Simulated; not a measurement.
What strain does to Ag3SI (R3)

A 5-atom cell of Ag3SI started from a crystallographic database, relaxed with r2SCAN. Space group R3 (No. 146), trigonal; a = 6.921 Å, c = 8.545 Å in the conventional setting, 23.63 Å³ an atom. Ag is surrounded by 2 S at 2.54–2.58 Å and 2 I at 3.02–3.23 Å; S is surrounded by 6 Ag at 2.54–2.58 Å; I is surrounded by 6 Ag at 3.02–3.23 Å.

The axes x, y and z are those of this cell:
```xyz
5
Lattice="3.4603 1.9978 2.8484 -3.4603 1.9978 2.8484 0.0000 -3.9956 2.8484" Properties=species:S:1:pos:R:3 pbc="T T T"
Ag   -1.2230    2.7605    4.0976
Ag   -1.7792   -2.4394    4.0976
Ag    3.0022   -0.3211    4.0976
S     0.0000    0.0000    0.3071
I     0.0000    0.0000    4.2247
```

Unstrained: The PBE gap is indirect, 0.547 eV (k = (0.068, 0.354, -0.406) to Γ), below the direct gap of 0.969 eV at Γ. The r2SCAN gap is indirect, 0.967 eV (k = (0.068, 0.354, -0.406) to Γ), below the direct gap of 1.409 eV at Γ. With HSE06 the valence top lies at k = (0.068, 0.354, -0.406) and the conduction bottom at Γ, 1.514 eV higher; the smallest vertical gap, at Γ, is 1.977 eV. Meshes: PBE 6×6×6, r2SCAN 6×6×6, HSE06 4×4×4. Strains are changes of length per length. After each strain the atoms were relaxed again with r2SCAN within the symmetry that the strain leaves, so tilts or polar shifts that break it weren't tested; points keep the names that they have in the unstrained zone. No spin polarisation and no zero-point or thermal motion.

Changes of the least gap in eV (an overlap counts as a negative gap):
```csv
strain,volume change (%),space group,PBE,r2SCAN,HSE06,"energy rise, r2SCAN (meV/atom)"
"biaxial -0.97 % in x and y, z held",-1.9,R3,+0.024,+0.022,+0.017,1.6
isotropic -4.85 % on every length,-13.9,R3,+0.168,+0.153,+0.120,94.9
```

Biaxial -0.97 % in x and y, z held. HSE06: the gap goes from 1.514 to 1.531 eV (+0.017 eV); the edges go from (0.068, 0.354, -0.406) → Γ to (0.062, 0.354, -0.396) → Γ. Stress change with r2SCAN, compression positive: xx +1.18, yy +1.18, zz +0.76 GPa.

Isotropic -4.85 % on every length. HSE06: the gap goes from 1.514 to 1.634 eV (+0.120 eV); the edges go from (0.068, 0.354, -0.406) → Γ to (0.042, 0.339, -0.370) → Γ. Stress change with r2SCAN, compression positive: xx +11.71, yy +11.71, zz +9.63 GPa.

Spin-orbit coupling is left out, which matters wherever the heavy atoms make up the band edges.

Where an edge lies off the special points, it is a point of the mesh or the k point where a search put PBE's edge or least direct gap, reused for the other functionals, whose own edges may lie a little apart.

Coordinates of k points refer to the reciprocal vectors of the primitive cell of the runs.

The meshes of the hybrids are coarse, so their gaps aren't converged to the digits shown.

Wall times with 5 atoms in the input: PBE single point (3 runs), 5.6 to 8.2 s each; r2SCAN single point (3 runs), 13 to 15 s each; HSE06 single point (3 runs), 1.7 to 2 min each. They ran on 4 threads of Arm Neoverse V1. Launch command: `dft run input.yaml --threads 4 --pin off --max-ram 4608MiB --backend cpu --events-out ev --progress --plain --runs-dir out`. This isn't a like-for-like benchmark. The hosts were shared, so the times are rough. The program was a development build.
